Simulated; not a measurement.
TiSe: frozen-core PAW against all-electron methods

```yaml
crystal:
  lattice:
    - [3.58257, 0.00000, 0.00000]
    - [-1.79128, 3.10260, 0.00000]
    - [0.00000, 0.00000, 6.26119]
  atoms:
    - { symbol: Ti, position: [0.00000, 0.00000, 0.00000] }
    - { symbol: Ti, position: [0.00000, 0.00000, 0.50000] }
    - { symbol: Se, position: [0.33333, 0.66667, 0.25000] }
    - { symbol: Se, position: [0.66667, 0.33333, 0.75000] }
```

Atom numbers follow the list: Ti1, Ti2, Se3, Se4.

Conventional cell: a = 3.583 Å, b = 3.583 Å, c = 6.261 Å, α = 90.00°, β = 90.00°, γ = 120.00°. Ti (atom 1) is surrounded by 6 Se at 2.59 Å. Around Se (atom 3) lie 6 Ti at 2.59 Å.

The cell comes from COD entry 9008919, which wasn't checked; take it as a given geometry. The listed cell was then made from it by scaling, straining or moving an atom.

Levels of theory: DFT, PBEsol, PAW with the program's default frozen-core files, scalar-relativistic; DFT, PBEsol, all-electron PAW with datasets made for the crystal, scalar-relativistic; DFT, PBEsol, all-electron LAPW, scalar-relativistic.

For PAW: a Γ-centred 11×11×6 k mesh, Fermi–Dirac smearing of 0.05 eV, cutoff 420 eV, no spin polarisation; the PAW files were made with PBE, and the program remakes their frozen cores for this functional. The crystal-made all-electron datasets (AE datasets) take a cutoff of 240 eV at this cell. LAPW targets a basis error of 0.5 meV/atom. The runs share mesh, smearing and spin set-up. Plane-wave (PAW) pressures include the program's estimate of the Pulay term.

Stress and pressure are positive in compression.

The change that made this cell: volume scaled by 1.02.

In a metal, gradients converge slowly with the k mesh: the values move by tens of per cent from one mesh to another, at times in sign, so only the comparison on one mesh counts.

```csv
quantity,PAW,AE datasets,LAPW
pressure (GPa),-2.95,-2.96,-2.96
stress xx (GPa),-5.79,-5.80,-5.80
stress zz (GPa),2.74,2.73,2.73
largest principal field gradient Vzz at Ti1 (10²¹ V/m²),-2.82,-2.82,–
largest principal field gradient Vzz at Se3 (10²¹ V/m²),1.37,1.38,–
```

Cost: 3 timed runs behind this (inputs of 4 atoms) needed 13 to 83 s of wall time each, on one thread of Arm Neoverse V1. Launch command: `dft run input.yaml --threads 1 --pin off --max-ram 4096MiB --backend cpu --events-out ev --progress --plain --runs-dir out`. The hosts were shared with other jobs. The program was a development build.
